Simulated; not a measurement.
Cu3Sb:

```xyz
4
Lattice="0.0000 3.1130 3.1130 3.1130 0.0000 3.1130 3.1130 3.1130 0.0000" Properties=species:S:1:pos:R:3 pbc="T T T"
Sb    0.0000    0.0000    0.0000
Cu    4.6694    4.6694    4.6694
Cu    1.5565    1.5565    1.5565
Cu    3.1130    3.1130    3.1130
```

The cell comes from a database or a generator and needn't be the stable form of this composition.

| Quantity | Value |
| --- | --- |
| Program | unnamed code |
| Task | single point |
| Functional | PBE |
| Potentials or basis | built-in PAW |
| Cutoff | 420 eV (not typed: the program's choice for these potentials) |
| k mesh | 7 × 7 × 7 |
| Occupations | fermi-dirac, width 0.05 eV |
| Spin | no spin polarisation |

On this cell: pressure 1.4 GPa; largest force zero by symmetry; band gap on the k mesh none (metal or under the smearing width).

The same run follows on a disturbed copy (atoms moved at random, drawn with an rms of 0.05 Å):

```
Sb Cu
1.0
     0.00000    3.11295    3.11295
     3.11295    0.00000    3.11295
     3.11295    3.11295    0.00000
Sb Cu
1 3
Direct
  0.00229 0.00353 0.98964
  0.74564 0.75845 0.74698
  0.22697 0.25994 0.25278
  0.51385 0.48247 0.50042
```

Question: What does the disturbed cell give?

Answer: The energy (extrapolated to zero smearing) moves by +5.5 meV/atom; pressure 1.7 GPa; largest force 0.278 eV/Å; band gap on the k mesh none (metal or under the smearing width).

Forces on the atoms (eV/Å):
```
Sb   0.163 -0.058 -0.074
Cu  -0.147  0.085 -0.026
Cu  -0.189  0.140  0.148
Cu   0.174 -0.167 -0.048
```

Stress tensor (GPa, compression positive):
```
 1.68  0.22  0.23
 0.22  1.75 -0.12
 0.23 -0.12  1.81
```

Of two timed runs behind this (PBE single point; inputs of 4 atoms), the shorter needed 2.3 s of wall time and the longer 25 s, on 2 threads of Arm Neoverse V2. Launch command: `dft run input.yaml --threads 2 --pin off --max-ram 5120MiB --backend cpu --events-out ev --progress --plain --runs-dir out`. The hosts were shared with other jobs. The program was a development build.
